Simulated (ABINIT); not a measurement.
Write the native input for ABINIT 10.8.3 (patched build) that does the following.

```yaml
Task: equation of state
Functional: PBE
Potentials_or_basis: JTH PAW PBE v2.0
Cutoff: 435 eV
k_mesh: 10 × 10 × 6
Occupations: fermi-dirac, width 0.05 eV
Spin: no spin polarisation
Fine-grid_cutoff: 870.764 eV
```

Crystal: TiW.

```
W Ti
1.0
     1.59373   -2.25463    0.00000
     1.59373    2.25463    0.00000
     0.00000    0.00000    4.46812
W Ti
1 1
Direct
  0.50000 0.50000 0.50000
  0.00000 0.00000 0.00000
```

The cell comes from a database or a generator and needn't be the stable form of this composition.

The input as run:

run.abi

```
ndtset 7
getwfk -1
scalecart1 3*0.9795861087
scalecart2 3*0.9864848297
scalecart3 3*0.9932883884
scalecart4 3*1.0000000000
scalecart5 3*1.0066227096
scalecart6 3*1.0131594038
scalecart7 3*1.0196128224

pp_dirpath "./"
pseudos "W.GGA_PBE-JTH.xml, Ti.GGA_PBE-JTH.xml"

acell 3*1.0 Angstrom
rprim
     1.5937252200    -2.2546343387     0.0000000000
     1.5937252200     2.2546343387     0.0000000000
     0.0000000000     0.0000000000     4.4681168022
ntypat 2
znucl 74 22
natom 2
typat 1 2
xred
     0.5000000000     0.5000000000     0.5000000000
     0.0000000000     0.0000000000     0.0000000000
chkprim 0
chksymtnons 0
tolsym 1.0e-6

ecut 16.0
pawecutdg 32.0
pawxcdev 0

kptopt 1
ngkpt 10 10 6
nshiftk 1
shiftk 0.0 0.0 0.0

ixc 11

nband 17
occopt 3
tsmear 0.00183747

nstep 100
tolvrs 1.0e-9

iomode 3
prtwf 1
prtden 0
prteig 0
prtebands 0
enunit 1
```

Potentials or basis: JTH PAW PBE v2.0.

Command:

```sh
$ abinit run.abi > log 2>&1
```

It gave:

```yaml
Equilibrium_volume: 16.21 Å³/atom
Bulk_modulus_at_fixed_shape_and_positions: 197 GPa
Pressure_derivative_of_the_bulk_modulus: 3.7
```

Caveat: pressures at fixed basis lie under the slope of the energies; the cell was scaled at fixed shape and fractional positions, which overstates the stiffness of a crystal with free parameters, most of all of layers and chains.

It took 4.3 min on 1 thread of Arm Neoverse V1, with other jobs on the host, peak memory 0.17 GiB.
